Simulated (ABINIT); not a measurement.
Set up this calculation in ABINIT 10.8.3 (patched build), as the native input.

- Task: equation of state
- Functional: revPBE
- Potentials or basis: JTH PAW PBE v2.0
- Cutoff: 544 eV
- k mesh: 8 × 8 × 8
- Occupations: fermi-dirac, width 0.05 eV
- Spin: no spin polarisation
- Fine-grid cutoff: 1088.46 eV

Crystal: GaSb.

```xyz
2
Lattice="0.0000 3.0590 3.0590 3.0590 0.0000 3.0590 3.0590 3.0590 0.0000" Properties=species:S:1:pos:R:3 pbc="T T T"
Sb    4.5885    4.5885    4.5885
Ga    0.0000    0.0000    0.0000
```

The input as run:

run.abi

```
# Datasets: one volume each
ndtset 7
getwfk -1
scalecart1 3*0.9795861087
scalecart2 3*0.9864848297
scalecart3 3*0.9932883884
scalecart4 3*1.0000000000
scalecart5 3*1.0066227096
scalecart6 3*1.0131594038
scalecart7 3*1.0196128224

# Pseudopotentials
pp_dirpath "./"
pseudos "Sb.GGA_PBE-JTH.xml, Ga.GGA_PBE-JTH.xml"

# Structure
acell 3*1.0
rprim
     0.0000000000     5.7806722152     5.7806722152
     5.7806722152     0.0000000000     5.7806722152
     5.7806722152     5.7806722152     0.0000000000
ntypat 2
znucl 51 31
natom 2
typat 1 2
xred
     0.7500000000     0.7500000000     0.7500000000
     0.0000000000     0.0000000000     0.0000000000

# Plane-wave basis
ecut 20.0
pawecutdg 40.0
pawxcdev 0

# k points
kptopt 1
ngkpt 8 8 8
nshiftk 1
shiftk 0.0 0.0 0.0

# Exchange and correlation
ixc 14

# Bands and occupations
nband 18
occopt 3
tsmear 0.00183747

# SCF cycle
nstep 100
tolvrs 1.0e-9

# Output
iomode 3
prtwf 1
prtden 0
prteig 0
prtebands 0
```

Potentials or basis: JTH PAW PBE v2.0.

The run is started by

```bash
$ abinit run.abi > log 2>&1
```

It gave:

```json
{
  "Equilibrium volume": "30.77 Å³/atom (rough: see the caveat)",
  "Bulk modulus": "41 GPa (rough)"
}
```

Caveat: pressures at fixed basis lie under the slope of the energies; the minimum lies near or beyond the end of the volumes run; the PAW data sets were made with another functional, which shifts forces and pressure a little.

Wall time 3.4 min on 1 thread of Arm Neoverse V1 (shared host), peak memory 0.17 GiB.
